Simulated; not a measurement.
Crystal: CdSnAs2.

```
CELL_PARAMETERS angstrom
-3.07305 3.07305 6.02116
3.07305 -3.07305 6.02116
3.07305 3.07305 -6.02116
ATOMIC_POSITIONS crystal
Sn 0.50000 0.50000 0.00000
Sn 0.25000 0.75000 0.50000
Cd 0.75000 0.25000 0.50000
Cd 0.00000 0.00000 0.00000
As 0.87500 0.37964 0.00464
As 0.12964 0.12500 0.50464
As 0.37500 0.87036 0.99536
As 0.62036 0.62500 0.49536
```

The cell is a database's computed one.

Base run:

| Property | Result |
| --- | --- |
| Program | unnamed code |
| Functional | HSE06 |
| Potentials or basis | built-in PAW |
| Cutoff | 420 eV |
| Density cutoff | 1680 eV |
| k mesh | 4 × 4 × 4 |
| Occupations | fermi-dirac, width 0.05 eV |
| Spin | no spin polarisation |

Its results: band gap on the k mesh 0.20 eV, direct; largest force 0.071 eV/Å.

The run is repeated on the same cell with these changes: functional from HSE06 to PBE0. What comes out?

Band gap on the k mesh 0.73 eV, direct; largest force 0.082 eV/Å.

Caveats: spin-orbit coupling is left out, which moves the levels of the heavy elements; the PAW data sets come from PBE, with cores solved anew for the run's functional, which leaves a small shift of forces and pressure.

Not every run made on this cell is shown here.

Wall time of the runs with 8 atoms in the input: PBE0 single point, 76 s; HSE06 band structure, 6.1 min. They ran on one NVIDIA H100 GPU, with 2 threads of AMD EPYC 7R13 (Zen 3). The times give a sense of scale, and aren't a controlled comparison. The hosts were shared, and the program was a development build.
